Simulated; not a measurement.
**Deforming GaAs**

```xyz
2
Lattice="0.0000 2.8268 2.8268 2.8268 0.0000 2.8268 2.8268 2.8268 0.0000" Properties=species:S:1:pos:R:3 pbc="T T T"
Ga    0.0000    0.0000    0.0000
As    4.2403    4.2403    4.2403
```

Atoms are numbered in the order listed.

The cell is COD entry 9008845, as deposited and not checked against the literature; nothing was relaxed.

Level of theory: DFT, PBE, all-electron PAW with datasets made for the crystal, scalar-relativistic.

Settings: a Γ-centred 11×11×11 k mesh, Fermi–Dirac smearing of 0.05 eV, cutoff 220 eV (chosen by the program for this cell), no spin polarisation.

The unchanged cell is at 3.29 GPa.

Semilocal functionals give too small gaps.

x, y and z are the Cartesian axes of the cell as listed; fractional coordinates follow a strain, and an engineering shear is twice the off-diagonal strain component.

Vzz stands for the principal value of largest size of the field-gradient tensor, whatever its axis.

Q: With this change (z strained by -1 % at fixed volume), what becomes of the energy and stress and field gradients and gap?

A: Energy change under 1 meV/atom; stress change (xx, yy, zz, yz, xz, xy) -0.29, -0.29, 0.57, 0.00, 0.00, 0.00 GPa, compression positive; Vzz in 10²¹ V/m²: Ga1 0 → 0.29 (η = 0.00), As2 0 → -0.37 (η = 0.00); gap on the k mesh 0.52 → 0.46 eV.

Q: With this change (z strained by +3 % at fixed volume), what becomes of the energy and stress and field gradients and gap?

A: Energy change +6 meV/atom; stress change (xx, yy, zz, yz, xz, xy) 0.92, 0.92, -1.92, 0.00, 0.00, 0.00 GPa, compression positive; Vzz in 10²¹ V/m²: Ga1 0 → -0.80 (η = 0.00), As2 0 → 1.20 (η = 0.00); gap on the k mesh 0.52 → 0.42 eV.

Q: With this change (atom 2 (As) moved by (0.0800, 0.0000, 0.0000) Å), what becomes of the energy and stress and forces and field gradients and gap?

A: Energy change +15 meV/atom; stress change (xx, yy, zz, yz, xz, xy) 0.02, 0.27, 0.27, 2.24, 0.00, 0.00 GPa, compression positive; change of the force on As2 (-0.754, 0.000, 0.000) eV/Å; Vzz in 10²¹ V/m²: Ga1 0 → -2.25 (η = 0.87), As2 0 → -0.73 (η = 0.81); gap on the k mesh 0.52 → 0.30 eV.

Q: With this change (equal xy, yz and zx engineering shear strains of -3 %), what becomes of the energy and stress and forces and field gradients and gap?

A: Energy change +16 meV/atom; stress change (xx, yy, zz, yz, xz, xy) 0.31, 0.31, 0.31, 2.53, 2.53, 2.53 GPa, compression positive; change of the force on As2 (-0.282, -0.282, -0.282) eV/Å; Vzz in 10²¹ V/m²: Ga1 0 → -2.55 (η = 0.00), As2 0 → -2.55 (η = 0.00); gap on the k mesh 0.52 → 0.47 eV.

Q: With this change (equal xy, yz and zx engineering shear strains of -1 %), what becomes of the energy and stress and forces and field gradients and gap?

A: Energy change +2 meV/atom; stress change (xx, yy, zz, yz, xz, xy) 0.03, 0.03, 0.03, 0.80, 0.80, 0.80 GPa, compression positive; change of the force on As2 (-0.084, -0.084, -0.084) eV/Å; Vzz in 10²¹ V/m²: Ga1 0 → -0.85 (η = 0.00), As2 0 → -0.84 (η = 0.00); gap on the k mesh 0.52 → 0.50 eV.

Q: With this change (equal xy, yz and zx engineering shear strains of +2 %), what becomes of the energy and stress and forces and field gradients and gap?

A: Energy change +7 meV/atom; stress change (xx, yy, zz, yz, xz, xy) 0.13, 0.13, 0.13, -1.50, -1.50, -1.50 GPa, compression positive; change of the force on As2 (0.140, 0.140, 0.140) eV/Å; Vzz in 10²¹ V/m²: Ga1 0 → 1.71 (η = 0.00), As2 0 → 1.66 (η = 0.00); gap on the k mesh 0.52 → 0.48 eV.

Q: With this change (equal xy, yz and zx engineering shear strains of -2 %), what becomes of the energy and stress and forces and field gradients and gap?

A: Energy change +7 meV/atom; stress change (xx, yy, zz, yz, xz, xy) 0.13, 0.13, 0.13, 1.64, 1.64, 1.64 GPa, compression positive; change of the force on As2 (-0.177, -0.177, -0.177) eV/Å; Vzz in 10²¹ V/m²: Ga1 0 → -1.70 (η = 0.00), As2 0 → -1.69 (η = 0.00); gap on the k mesh 0.52 → 0.48 eV.

Q: With this change (equal xy, yz and zx engineering shear strains of +1 %), what becomes of the energy and stress and forces and field gradients and gap?

A: Energy change +2 meV/atom; stress change (xx, yy, zz, yz, xz, xy) 0.03, 0.03, 0.03, -0.77, -0.77, -0.77 GPa, compression positive; change of the force on Ga1 (-0.074, -0.074, -0.074) eV/Å; Vzz in 10²¹ V/m²: Ga1 0 → 0.85 (η = 0.00), As2 0 → 0.83 (η = 0.00); gap on the k mesh 0.52 → 0.50 eV.

With equal xy, yz and zx engineering shear strains of +3 %: energy change +14 meV/atom; stress change (xx, yy, zz, yz, xz, xy) 0.29, 0.29, 0.29, -2.20, -2.20, -2.20 GPa, compression positive; change of the force on As2 (0.198, 0.198, 0.198) eV/Å; Vzz in 10²¹ V/m²: Ga1 0 → 2.56 (η = 0.00), As2 0 → 2.47 (η = 0.00); gap on the k mesh 0.52 → 0.44 eV.

Q: What force constant does this one finite step give for As2 along its displacement (all its periodic images move with it)?

A: k = −ΔF·u/|u|² = 9.42 eV/Å², so the force pulls the atom back.

Run times: 10 timed runs behind this (inputs of 2 atoms) took 13 to 62 s of wall time each (median 14 s), on one thread of Arm Neoverse V1 or Intel Xeon 6975P-C (Granite Rapids), where recorded. Launch command of the longest: `dft run input.yaml --threads 1 --pin off --max-ram 2048MiB --backend cpu --events-out ev --progress --plain --runs-dir out`. Some hosts were shared with other jobs. The program was a development build.
